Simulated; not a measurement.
# TlCl with Ag replacing Tl: Gradients around a point defect

Defect: Ag replacing Tl, neutral cell, 32 atoms; a supercell of TlCl (CsCl type, Pm-3m) built from an entry of the Crystallography Open Database (COD) (the entry's cell lengths or inner coordinates differ somewhat from later room-temperature determinations), with all atoms left at the host's positions.

Space group Fm-3m (No. 225); a = 15.3360 Å.

```csv
site,Wyckoff,site symmetry,x,y,z
Ag,4a,m-3m,0.0000,0.0000,0.0000
Tl2,24d,m.mm,0.0000,0.2500,0.2500
Tl5,8c,-43m,0.2500,0.2500,0.2500
Tl8,24e,4m.m,0.2500,0.5000,0.5000
Tl12,4b,m-3m,0.5000,0.5000,0.5000
Cl17,32f,.3m,0.1250,0.1250,0.1250
Cl21,32f,.3m,0.3750,0.3750,0.3750
```

One atom of each set is listed; the run and its k-mesh use a cell of 32 atoms with edges of 10.84, 10.84, 10.84 Å.

Method: Kohn–Sham DFT, PBE, plane waves and PAW, scalar-relativistic, 420 eV cutoff, Γ-centred 2×2×2 k-points, Fermi–Dirac smearing 0.01 eV.

V_zz is the principal component of the electric field gradient with the largest magnitude, η = (V_xx − V_yy)/V_zz and C_Q = eQV_zz/h.

Moments used: Q(35Cl) = -81.12 mb. A dash for C_Q marks nuclei without such a moment.

**Question.** List the sites by distance from the defect with their parameters.

**Answer.** The run is not spin-polarised.

```
site  atoms alike  distance (Å)  to the next image (Å)  V_zz (10²¹ V/m²)     η  C_Q (MHz)
  Ag            1          0.00                  10.84              0.00     –          –
Cl17            8          3.32                   8.36              1.87  0.00      -3.66
 Tl8            6          3.83                   8.57             -0.51  0.00          –
 Tl2            6          5.42                   5.42              0.11  0.02          –
Cl21            8          6.36                   6.36              0.13  0.00     -0.259
 Tl5            2          6.64                   6.64              0.00     –          –
Tl12            1          7.67                   7.67              0.00     –          –
```

In the pure host every site is cubic and has no gradient, so all of these come from the defect and its images.

The impurity has 8 Cl at 3.32 Å.

The defect repeats with the cell of 32 atoms, so it feels its images. Tl2, Cl21, Tl5 and Tl12 lie about as near to a second image as to the first, so V_zz and η there (zeros too) aren't those beside a lone defect. Spin–orbit coupling is left out, which by the program's warning shifts gradients at and beside Tl by some per cent, and by up to a factor of two. The neighbours have not yet relaxed around the defect (largest force 0.27 eV/Å), so a real crystal will differ.

A run of the calculation behind this (32 atoms in its input) took 61 s of wall time on one thread of Arm Neoverse V2. Command: `dft run input.yaml --threads 1 --pin off --max-ram 3072MiB --backend cpu --events-out ev --progress --plain --runs-dir out`. The machine was shared, and the program was a development build.
